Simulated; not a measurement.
A sheet of ZrBrN under strain

A free-standing layer, 6 atoms in a cell of 3.602 × 4.106 Å at 90° (Pmmn), 5.96 Å between its outer nuclei. The program: PBE+D3(BJ), PAW, 420 eV, 8×8×1 mesh. It is strained by x per cent equally along both axes, atoms relaxed; y is the tensile stress along x per length. The small cell can't ripple, as a free sheet would under compression.

```
x (%) y (N/m)
 -4.0    -8.02
 -2.0    -3.76
  0.0     0.00
  2.0     3.31
  4.0     6.22
  7.0        ?
```

Q: Fit y = c1 x + c2 x² to the other rows, give the stiffness, and predict the missing row.

A: Least squares on the rows shown. y = 1.777 x − 0.05625 x². The stiffness C11 + C12 is 100 c1 = 178 N/m, and the parabola would peak at x = 16 %, far outside the rows, so that is no strength. At x = 7.0 the fit asked for gives 9.68 N/m. The run gave 10.00 N/m, so the fit is 0.32 N/m too low, 1.8 % of the span of the series, against an rms of 0.02 N/m on the fitted rows. The row lies outside the fitted range. With a term in x³ added, a fit to the same known rows predicts 9.94 N/m, so most of the miss is curvature that the known rows already hold.

Wall-clock times with 6 atoms in the input, where recorded: PBE+D3(BJ) relaxation (5 runs), 66 to 90 s each on 2 threads; PBE+D3(BJ) cell relaxation (2 runs), 75 to 81 s each on 1 to 2 threads. The processor wasn't recorded. The times give a sense of scale, and aren't a controlled comparison. The program was a development build.
